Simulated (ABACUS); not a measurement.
# SnSb (Stistaite) under changes of volume

One of the cells (28.704 Å³/atom); the others are scaled copies at fixed shape and fractional positions:

```
Sb Sn
1.0
     2.15341    1.24327    3.57375
    -2.15341    1.24327    3.57375
     0.00000   -2.48655    3.57375
Sb Sn
1 1
Direct
  0.50000 0.50000 0.50000
  0.00000 0.00000 0.00000
```

| Quantity | Value |
| --- | --- |
| Program | ABACUS 3.10.1 |
| Functional | PBE |
| Potentials or basis | PseudoDojo NC SR 0.4.1 PBE standard |
| Cutoff | 1361 eV |
| Density cutoff | 5442 eV |
| Basis | DZP LCAO (the cutoffs set its grid) |
| k mesh | 8 × 8 × 8 |
| Occupations | fermi-dirac, width 0.05 eV |
| Spin | no spin polarisation |

```csv
volume (Å³/atom),energy over the lowest point (meV/atom),pressure (GPa)
26.982,59.26,7.0
27.556,37.27,5.3
28.130,20.91,3.8
28.704,9.72,2.5
29.278,?,?
29.852,0.00,0.3
30.426,0.61,-0.6
```

Question: What does the run at 29.278 Å³/atom give?

Answer: Energy over the lowest point 2.88 meV/atom; pressure 1.4 GPa.

Worked out: A Birch-Murnaghan fit of order 3 (a polynomial in V^(-2/3)) to the other rows has its minimum at 30.03 Å³/atom with B0 = V·E''(V) = 49 GPa and B' = 5.5 at fixed shape and positions, which overstates the stiffness. It gives 2.89 meV/atom at 29.278 Å³/atom, against the run's 2.88, and -dE/dV = 1.3 GPa, against 1.4.

Energies are extrapolated to zero smearing.

Caveats: the atomic orbitals were generated for these runs and aren't a published set; the basis of atomic orbitals isn't converged, which shifts pressures, moduli and gaps.

Time and hardware: 7 timed runs behind this (PBE equation of state; inputs of 2 atoms) needed 6.6 to 8.5 s of wall time each (median 7.2 s), on 4 MPI ranks of Intel Xeon at 2.6 GHz (Ice Lake). Launch command: `OMP_NUM_THREADS=1 mpirun -np 4 abacus > log`. The hosts were shared with other jobs.
